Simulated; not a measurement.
# CuO (P4/mmm): further runs

The runs below take CuO through relaxation of cell and atoms, with PBEsol.

Program: an electronic-structure code. These are calculated values, not measurements. Logs are shortened: lines on timing, memory, paths and dates and some standing lists are left out, and cuts for length are marked.

## (1) The structure

It takes space group P4/mmm (No. 123, tetragonal). Conventional cell: a = 4.161 Å, b = 4.161 Å, c = 3.888 Å, α = 90.00°, β = 90.00°, γ = 90.00°. Cu (site symmetry mmm) has 4 O at 1.94 to 2.08 Å as nearest neighbours. Cu (site symmetry 4/mmm) is surrounded by 6 O at 1.94 to 2.08 Å. O (site symmetry 4/mmm) is surrounded by 6 Cu at 1.94 to 2.08 Å. O (site symmetry mmm) has 4 Cu at 1.94 to 2.08 Å as nearest neighbours.

Measurements of this composition are mostly on another form, of space group No. 15.

## (2) Relaxation of cell and atoms, PBEsol, target pressure 10 GPa, at which the enthalpy is minimised

File input.yaml:

```yaml
crystal:
  lattice:
    - [4.160937, 0.0, 0.0]
    - [0.0, 4.160937, 0.0]
    - [0.0, 0.0, 3.887643]
  atoms:
    - { symbol: Cu, position: [0.5, 0.0, 0.5] }
    - { symbol: Cu, position: [0.0, 0.5, 0.5] }
    - { symbol: Cu, position: [0.0, 0.0, 0.0] }
    - { symbol: O, position: [0.0, 0.0, 0.5] }
    - { symbol: O, position: [0.5, 0.0, 0.0] }
    - { symbol: O, position: [0.0, 0.5, 0.0] }
hamiltonian:
  xc: pbesol
  pseudopotentials: { kind: paw }
kpoints:
  mp_grid: { grid: [7, 7, 7] }
scf:
  occupations: { method: fermi_dirac, width: 0.05 }
output:
  forces: true
  stress: true
  eigenvalues: true
  write_density: true
  write_potential: true
  elf: true
  volumetric_format: npy
relax:
  f_tol: 0.01
  max_steps: 40
  cell: { stress_tol: 0.05, p_target: 10.0 }
```

Potentials or basis: built-in PAW.

On the command line:

```bash
dft run input.yaml --threads 2 --pin off --max-ram 5632MiB --backend cpu --events-out ev --progress --plain --runs-dir out
```

What it wrote:

```text
Warning: RAYON_NUM_THREADS=2 ignored (pool sized by the plan → 2); use --threads N
Engine: dft, x86_64-unknown-linux-gnu
Pseudopotentials: kind: paw
Pseudopotential: Cu, paw, valence charge 19, recommended cutoff 420 eV (normal), Cu.paw
Pseudopotential: O, paw, valence charge 6, recommended cutoff 420 eV (normal), O.paw
Functional definition: PBEsol
  exchange = pbesol_x
  correlation = pbesol_c
Crystal: 6 atoms, lattice volume = 67.308 Å³
Basis set: ecut = 420 eV, 1309 PW (Γ), exchange–correlation on 60×60×54 points (8 copies of the dense FFT grid, shifted against one another)
Bands: 45, of which v1, the nominal top of the filled ones, is band 38 counted from 1 (37 counted from 0)
Symmetry: 16 space group operations
Space group: P4/mmm (ITA 123), of the structure as read, at distance tolerance 4.1e-5 Å
k-points: 40 of 343
Non-local potential: Cu, projectors of the file, l = 0: 3, l = 1: 2, l = 2: 3, l = 3: 1
Non-local potential: O, projectors of the file, l = 0: 2, l = 1: 2, l = 2: 1
PAW form: soft (Blöchl's): semilocal exchange-correlation on the pseudo side does not see the compensation charge
PAW frozen core: Cu, regenerated for the run's functional, and the local potential with it (the file was generated under x = pbe(κ = 0.804, μ = 0.2195149727645171), c = pbe(β = 0.06672455060314922))
PAW frozen core: O, regenerated for the run's functional, and the local potential with it (the file was generated under x = pbe(κ = 0.804, μ = 0.2195149727645171), c = pbe(β = 0.06672455060314922))
PAW one-centre angular grid: Cu, 590 points (default); XC on 64 Gauss nodes
PAW one-centre angular grid: O, 110 points (default); XC on 64 Gauss nodes
Initial density: superposition of atomic densities (neutral atoms: chi_scale 0, normalization atom), corrected by the library's trained network
Initial wavefunctions: pseudopotential atomic-orbital guess
Functional: x = pbesol(κ = 0.804, μ = 0.12345679012345678), c = pbesol(β = 0.046)
SCF iter   1: F=—  HF=-21443.172700 eV  |F-HF|=—  |Δ(HF+E_count)|=         —  Δρ=1.76e-2  dr2=1.61e-1  ethr=1.77e-3  ⟨swp⟩=6.1  Hψ=6453  notcnv=0  defer=8
preconditioner: auto → LDOS  [metal: Δε(μ)=0.009 eV  Ē_g=10.887 eV  σ=0.050 eV  W_gap=0.04  n_scr=26 (ndim 8)  ℏωp=32.3 eV  f_vac=0.127  D(μ)=3.93/eV (n_scr^D=32)  β→1.0]
SCF iter   2: F=—  HF=-21443.213588 eV  |F-HF|=—  |Δ(HF+E_count)|=   4.09e-2  Δρ=2.69e-2  dr2=2.58e-1  ethr=2.14e-4  ⟨swp⟩=2.4  Hψ=3836  notcnv=0  defer=71
SCF iter   3: F=—  HF=-21443.136895 eV  |F-HF|=—  |Δ(HF+E_count)|=   7.67e-2  Δρ=8.86e-3  dr2=2.95e-2  ethr=2.14e-4  ⟨swp⟩=2.0  Hψ=2855  notcnv=0  defer=71
SCF iter   4: F=—  HF=-21443.130512 eV  |F-HF|=—  |Δ(HF+E_count)|=   6.38e-3  Δρ=2.78e-3  dr2=4.16e-3  ethr=3.93e-5  ⟨swp⟩=2.0  Hψ=2741  notcnv=0  defer=71
SCF iter   5: F=—  HF=-21443.130145 eV  |F-HF|=—  |Δ(HF+E_count)|=   3.67e-4  Δρ=1.08e-3  dr2=6.43e-4  ethr=5.54e-6  ⟨swp⟩=1.1  Hψ=1731  notcnv=0  defer=71
SCF iter   6: F=—  HF=-21443.130084 eV  |F-HF|=—  |Δ(HF+E_count)|=   6.04e-5  Δρ=3.53e-4  dr2=6.74e-5  ethr=8.57e-7  ⟨swp⟩=1.2  Hψ=1792  notcnv=0  defer=70
SCF iter   7: F=—  HF=-21443.130015 eV  |F-HF|=—  |Δ(HF+E_count)|=   6.95e-5  Δρ=1.33e-4  dr2=9.08e-6  ethr=8.98e-8  ⟨swp⟩=2.1  Hψ=2264  notcnv=0  defer=70
SCF iter   8: F=—  HF=-21443.130014 eV  |F-HF|=—  |Δ(HF+E_count)|=   4.09e-7  Δρ=4.59e-5  dr2=1.14e-6  ethr=1.21e-8  ⟨swp⟩=1.1  Hψ=1736  notcnv=0  defer=70
SCF iter   9: F=—  HF=-21443.130014 eV  |F-HF|=—  |Δ(HF+E_count)|=   1.47e-8  Δρ=2.43e-5  dr2=3.14e-7  ethr=1.51e-9  ⟨swp⟩=1.4  Hψ=1748  notcnv=0  defer=70
SCF iter  10: F=-21443.130014 eV  HF=-21443.130014 eV  |F-HF|=2.30e-8  |Δ(HF+E_count)|=   2.18e-8  Δρ=6.59e-6  dr2=2.33e-8  ethr=1.33e-10  ⟨swp⟩=12.2  Hψ=11240  notcnv=0
SCF 1 converged in 10 iterations: F = -21443.130014 eV  dr2 = 2.33e-8
relax step   1: F+E_penalty+E_count = -21443.13001426 eV  Δ(F+E_penalty+E_count) = +0.000e0 eV  max|allowed force component| = 5.682e-28 eV/Å  Δτ_max = 0.0000 Å  P = -5.503 GPa  Ω = 67.308 Å³  (10 SCF iters, dr2 threshold 1.00e-7 eV, accepted)
Crystal: 6 atoms, lattice volume = 63.863 Å³
Basis set: ecut = 420 eV, 1277 PW (Γ), exchange–correlation on 60×60×54 points (8 copies of the dense FFT grid, shifted against one another)
Initial density: handed on by an earlier stage of this run
Initial wavefunctions: those handed on with the density
[... 80 lines left out ...]
SCF iter   2: F=—  HF=-21443.052004 eV  |F-HF|=—  |Δ(HF+E_count)|=   1.37e-4  Δρ=5.02e-5  dr2=8.67e-7  ethr=8.73e-10  ⟨swp⟩=2.3  Hψ=3329  notcnv=0
SCF iter   3: F=—  HF=-21443.052004 eV  |F-HF|=—  |Δ(HF+E_count)|=   1.58e-7  Δρ=2.48e-5  dr2=2.73e-7  ethr=8.73e-10  ⟨swp⟩=2.0  Hψ=3076  notcnv=0
SCF iter   4: F=—  HF=-21443.052004 eV  |F-HF|=—  |Δ(HF+E_count)|=   4.15e-8  Δρ=9.96e-6  dr2=3.85e-8  ethr=3.63e-10  ⟨swp⟩=2.0  Hψ=2668  notcnv=0
SCF iter   5: F=—  HF=-21443.052004 eV  |F-HF|=—  |Δ(HF+E_count)|=   4.73e-9  Δρ=5.30e-6  dr2=1.05e-8  ethr=5.13e-11  ⟨swp⟩=2.0  Hψ=2357  notcnv=0
SCF iter   6: F=—  HF=-21443.052004 eV  |F-HF|=—  |Δ(HF+E_count)|=   1.16e-9  Δρ=2.18e-6  dr2=1.88e-9  ethr=1.40e-11  ⟨swp⟩=1.1  Hψ=1802  notcnv=0
SCF iter   7: F=—  HF=-21443.052004 eV  |F-HF|=—  |Δ(HF+E_count)|=  3.64e-10  Δρ=4.48e-7  dr2=7.39e-11  ethr=2.50e-12  ⟨swp⟩=2.0  Hψ=2381  notcnv=0
SCF iter   8: F=-21443.052004 eV  HF=-21443.052004 eV  |F-HF|=4.00e-11  |Δ(HF+E_count)|=  7.28e-12  Δρ=3.00e-7  dr2=3.64e-11  ethr=1.00e-12  ⟨swp⟩=5.8  Hψ=7637  notcnv=0
SCF 8 converged in 8 iterations: F = -21443.052004 eV  dr2 = 3.64e-11
relax step   8: F+E_penalty+E_count = -21443.05200421 eV  Δ(F+E_penalty+E_count) = +7.668e-4 eV  max|allowed force component| = 9.979e-29 eV/Å  Δτ_max = 0.0000 Å  P = +9.991 GPa  Ω = 60.623 Å³  stress off target by 1.27e-2 GPa  SCF on the basis re-selected at this cell (its energy is not comparable with the rows above)  (8 SCF iters)
basis re-selected at this cell: Δ(F+E_penalty+E_count) = +7.668e-4 eV, ΔP = -0.012 GPa vs the last step (what re-selecting the basis moved, of the pressure what is left beyond the Pulay correction that the steps carried, after the strain that the cell walked since its last selection, with what the two solves' SCF thresholds leave and, on support functions, any second-order correction that the steps lacked; it is no measure of the basis error at this ecutwfc). This SCF's stress stands 1.27e-2 GPa from its target on what of the cell is left free (relax.cell.stress_tol is 5.00e-2 GPa) and its largest allowed force component is 9.98e-29 eV/Å (relax.f_tol is 1.00e-2 eV/Å): within both
SCF converged after 8 iterations
Free energy (F): -21443.052004 eV
Harris-Foulkes:  -21443.052004 eV  (|F-HF|=4.00e-11)
Internal energy: -21443.027817 eV  (E = F + TS)
E sigma→0 (E₀):  -21443.039910 eV
Entropy (-TS):   -0.024188 eV (-4.031 meV/atom)
Fermi energy:    11.770619 eV
--- Per-component energies (eV) ---
  E_band       = -1308.916895
  E_kinetic    = 1418.022111
  E_local      = -15450.683442  (includes V_loc(G=0)·N_el)
  E_nonlocal   = 1327.774623
  E_hartree    = 6734.880782
  E_xc         = -482.689195
  E_vxc        = -622.901847  (∫ρ·V_xc dr)
  E_paw        = -5334.272397  (= ΣΔE_a)
  E_vpaw       = -1450.898465  (= ΣTr[D̂ρ^β])
  E_aug_tail   = 0.008465  (compensation charges beyond the density's cutoff)
  E_ewald      = -9656.793234
  E_core_change = 0.724470  (= ΣΔE_core)
  E_smearing   = -0.024188  (= −TS)
  E_closure    = -0.000000  (closes the sum)
  Σ components = -21443.052004   (vs F -21443.052004, Δ=0.00e0)
--- Forces (eV/Å), atoms counted from 1 ---
  atom   1  Cu     0.00000000     0.00000000     0.00000000
  atom   2  Cu     0.00000000    -0.00000000     0.00000000
  atom   3  Cu    -0.00000000     0.00000000     0.00000000
  atom   4  O      0.00000000     0.00000000     0.00000000
  atom   5  O      0.00000000    -0.00000000     0.00000000
  atom   6  O      0.00000000    -0.00000000     0.00000000
  max |Σ_I F_I| component: 1.59e-28 eV/Å
--- Stress (GPa, compression-positive) ---
        9.987290      -0.000000      -0.000000
       -0.000000       9.987290       0.000000
       -0.000000       0.000000       9.998000
  P = ⅓ Tr σ = 9.9909 GPa (99.909 kbar)
--- Band table (eV; the first three rows and the last of 40) ---
  k-point 0: bands = ["-100.8353", "-100.3090", "-100.3067", "-58.3900", "-58.3501", "-58.3501", "-57.9414", "-57.9390", "-57.9303", "-57.9303", "-57.6777", "-57.6777", "-8.9111", "-6.5282", "-5.9035", "4.9726", "5.1776", "5.1776", "7.9674", "7.9674", "8.2333", "8.2844", "8.3765", "8.3958", "8.3958", "8.6102", "9.1013", "9.1632", "9.1753", "9.5007", "9.5007", "9.7327", "9.8492", "9.8492", "10.0915", "10.1378", "10.1378", "10.1737", "10.3560", "13.1235", "18.3619", "20.0472", "20.9260", "20.9260", "23.1314"]
  k-point 1: bands = ["-100.8352", "-100.3090", "-100.3067", "-58.3899", "-58.3500", "-58.3500", "-57.9415", "-57.9390", "-57.9303", "-57.9303", "-57.6777", "-57.6777", "-8.8348", "-6.5460", "-5.8581", "4.7342", "5.2054", "5.2054", "7.4256", "7.4256", "7.4753", "7.5060", "8.3185", "8.3977", "8.8869", "8.8869", "9.1295", "9.2379", "9.2379", "9.3018", "9.7204", "9.8421", "9.8867", "9.8867", "10.0917", "10.5222", "10.5318", "10.5318", "10.6807", "13.7681", "18.6785", "20.4723", "20.6695", "20.6695", "22.1236"]
  k-point 2: bands = ["-100.8352", "-100.3090", "-100.3067", "-58.3898", "-58.3499", "-58.3499", "-57.9417", "-57.9390", "-57.9305", "-57.9305", "-57.6777", "-57.6777", "-8.6472", "-6.6037", "-5.7531", "4.3541", "5.2907", "5.2907", "6.1307", "6.5120", "6.8100", "6.8100", "8.4083", "8.4369", "8.8212", "8.8212", "9.0406", "9.3905", "9.4399", "9.4399", "9.6721", "10.0914", "10.0914", "10.0921", "10.3827", "10.7816", "11.0588", "11.0588", "11.3769", "15.2071", "19.2747", "20.1261", "20.1261", "21.3163", "21.6091"]
  k-point 39: bands = ["-100.8352", "-100.3079", "-100.3078", "-58.3904", "-58.3502", "-58.3502", "-57.9403", "-57.9401", "-57.9400", "-57.9197", "-57.6872", "-57.6688", "-8.1291", "-6.0098", "-5.9558", "2.9832", "3.5027", "3.5077", "5.7566", "5.8979", "5.9033", "5.9670", "6.2874", "9.0081", "9.0932", "9.1567", "9.4421", "9.5237", "9.5295", "9.6861", "10.1797", "10.4302", "10.6413", "11.1724", "11.8189", "12.8188", "13.0491", "13.0710", "13.1747", "13.4810", "18.9458", "20.2386", "20.2540", "21.3278", "21.3721"]
--- Relaxed structure (6 steps of the walk, 6 accepted, 2 SCFs on fresh bases) ---
  F+E_penalty+E_count = -21443.05200421 eV   max|allowed force component| = 9.979e-29 eV/Å   (the final SCF, on the basis selected at the relaxed cell)
  cell:  # Å, volume = 60.6232 Å³
    - [3.970872980393663, -2.394831873737353e-33, -4.1125033376865794e-33]
    - [2.3332680723559298e-33, 3.970872980393663, -8.249549385110675e-34]
    - [-3.4742601978507905e-33, -7.707711729396485e-34, 3.844738412114006]
  atoms:
    - { symbol: Cu, position: [0.49999999999999994, 2.1395206296628502e-36, 0.5] }
    - { symbol: Cu, position: [-4.889105979713372e-34, 0.49999999999999994, 0.5] }
    - { symbol: Cu, position: [7.3109077290715305e-34, 4.128370792448038e-36, -1.3177747429038154e-82] }
    - { symbol: O, position: [1.5938675338653856e-34, -9.612775786795063e-36, 0.5] }
    - { symbol: O, position: [0.49999999999999994, -4.369443539452319e-36, -8.552847072295026e-50] }
    - { symbol: O, position: [4.4462854775599106e-35, 0.49999999999999994, 0.0] }
```

It took 19 s on 2 threads of Intel Xeon 6975P-C (Granite Rapids), shared host; peak memory 0.47 GiB.

Results:

| Property | Result |
| --- | --- |
| Free energy | -21443.0520 eV |
| Relaxed volume | 10.10 Å³/atom |
| Relaxed cell | a = 3.971 Å, b = 3.971 Å, c = 3.845 Å, α = 90.00°, β = 90.00°, γ = 90.00° |
| Space group after relaxing (to 0.05 Å) | P4/mmm (No. 123) |
| Energy change on relaxing (the enthalpy is what falls) | +13.0 meV/atom |
| Ionic steps | 8 |
| Pressure after relaxing | 10.0 GPa |
| Band gap on the k mesh | none (metal or under the smearing width) |

The path:
```csv
step,energy change (eV),largest force (eV/Å),volume (Å³)
1,0.0000,0.0000,67.31
2,-0.0491,0.0000,63.86
3,0.0769,0.0000,60.41
4,0.0490,0.0000,60.80
5,0.0493,0.0000,60.80
6,0.0675,0.0000,60.80
7,0.0772,0.0000,60.62
8,0.0780,0.0000,60.62
```

Final structure:
```
CELL_PARAMETERS angstrom
3.97087 0.00000 0.00000
0.00000 3.97087 0.00000
0.00000 0.00000 3.84474
ATOMIC_POSITIONS crystal
Cu 0.50000 0.00000 0.50000
Cu 0.00000 0.50000 0.50000
Cu 0.00000 0.00000 0.00000
O 0.00000 0.00000 0.50000
O 0.50000 0.00000 0.00000
O 0.00000 0.50000 0.00000
```

Levels at points of the mesh, in eV from the Fermi level:
| k point | band 36 | band 37 | band 38 | band 39 | band 40 | band 41 |
| --- | --- | --- | --- | --- | --- | --- |
| (0.00, 0.00, 0.00) | -1.63 | -1.63 | -1.60 | -1.41 | 1.35 | 6.59 |

Caveat: the plane-wave basis is chosen anew once the cell has moved, so the energies of steps on either side of that aren't comparable; the pressure holds a Pulay correction of +0.7 GPa for the finite cutoff; an odd number of electrons without spin polarisation forces a metal; a magnetic or distorted state may lie lower; the run has no spin polarisation; semilocal functionals often make such compounds metallic where correlation or magnetic order opens a gap, which also shifts bond lengths; the PAW data sets come from PBE, with cores solved anew for the run's functional, which leaves a small shift of forces and pressure. With open d or f shells a metallic result of PBEsol can be an artefact of self-interaction; +U or a hybrid may open a gap.

(Continued in part 2 of 2.)
